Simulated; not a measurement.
## Cd: the effect of functional

Cd:

```
Cd
1.0
     3.09307    0.00000    0.00000
    -1.54653    2.67868    0.00000
     0.00000    0.00000   10.43074
Cd
4
Direct
  0.66667 0.33333 0.75000
  0.00000 0.00000 0.50000
  0.33333 0.66667 0.25000
  0.00000 0.00000 0.00000
```

Alike in all runs:

```yaml
Program: an electronic-structure code
Task: band structure
Potentials_or_basis: all-electron LAPW, scalar-relativistic
Cutoff: 189 eV (chosen from the basis error)
Basis_error_allowed: 0.002 eV/atom
k_mesh: 10 × 10 × 3
Occupations: fermi-dirac, width 0.05 eV
Spin: no spin polarisation
```

```tsv
functional	pressure (GPa)
PBEsol	?
LDA	-4.4
r2SCAN	0.2
```

**Question.** What does the run with functional PBEsol give?

**Answer.** Pressure -1.7 GPa.

Runs at the PBE level aren't shown here.

Run times: 3 timed runs behind this (inputs of 4 atoms) took 25 to 29 s of wall time each, on 2 threads of Arm Neoverse V1. The hosts were shared, so the times are rough. The program was a development build.
